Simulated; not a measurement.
**Response of TiSb to small distortions**

```yaml
crystal:
  lattice:
    - [4.10330, 0.00000, 0.00000]
    - [-2.05165, 3.55356, 0.00000]
    - [0.00000, 0.00000, 6.28360]
  atoms:
    - { symbol: Ti, position: [0.00000, 0.00000, 0.00000] }
    - { symbol: Ti, position: [0.00000, 0.00000, 0.50000] }
    - { symbol: Sb, position: [0.33333, 0.66667, 0.25000] }
    - { symbol: Sb, position: [0.66667, 0.33333, 0.75000] }
```

Atoms are numbered in the order listed.

Conventional cell: a = 4.103 Å, b = 4.103 Å, c = 6.284 Å, α = 90.00°, β = 90.00°, γ = 120.00°. Around Ti (atom 1) lie 6 Sb at 2.84 Å and 2 Ti at 3.14 Å. Around Sb (atom 3) lie 6 Ti at 2.84 Å.

The cell comes from COD entry 1531830, which wasn't checked; take it as a given geometry.

Spin–orbit coupling is left out, though it moves levels of the heavy atoms by tenths of an eV or more.

The calculation used an electronic-structure code, DFT, PBE, PAW with the program's default frozen-core files, scalar-relativistic.

Settings: a Γ-centred 12×12×7 k mesh, Fermi–Dirac smearing of 0.03 eV, cutoff 420 eV, no spin polarisation.

The unchanged cell is at -2.63 GPa.

In a metal, stresses and small energies carry noise from the k mesh.

x, y and z are the Cartesian axes of the cell as listed; fractional coordinates follow a strain, and an engineering shear is twice the off-diagonal strain component.

(1) One change gave: energy change +14.0 meV/atom; stress change (xx, yy, zz, yz, xz, xy) 0.34, 0.24, 0.31, 2.57, 2.58, 1.51 GPa, compression positive; change of the force on Sb3 (-0.220, -0.007, -0.030) eV/Å. Which change was it?
A. equal xy, yz and zx engineering shear strains of -3 %
B. z strained by +3 % at fixed volume
C. atom 1 (Ti) moved by (0.0566, 0.0566, 0.0000) Å

Answers

(1) A. For z strained by +3 % at fixed volume: energy change +5.2 meV/atom; stress change (xx, yy, zz, yz, xz, xy) 0.19, 0.19, -1.32, 0.00, 0.00, 0.00 GPa, compression positive. For atom 1 (Ti) moved by (0.0566, 0.0566, 0.0000) Å: energy change +5.8 meV/atom; stress change (xx, yy, zz, yz, xz, xy) 0.10, 0.10, 0.17, 0.00, -0.11, 0.03 GPa, compression positive; change of the force on Ti1 (-0.409, -0.409, 0.002) eV/Å.

Timing: 4 timed runs behind this (inputs of 4 atoms) took 14 s to 2.2 min of wall time each, on one thread of Intel Xeon at 2.7 GHz (where recorded). Launch command of the longest: `dft run input.yaml --threads 1 --pin off --max-ram 4096MiB --backend cpu --events-out ev --progress --plain --runs-dir out`. Some hosts were shared with other jobs. The program was a development build.
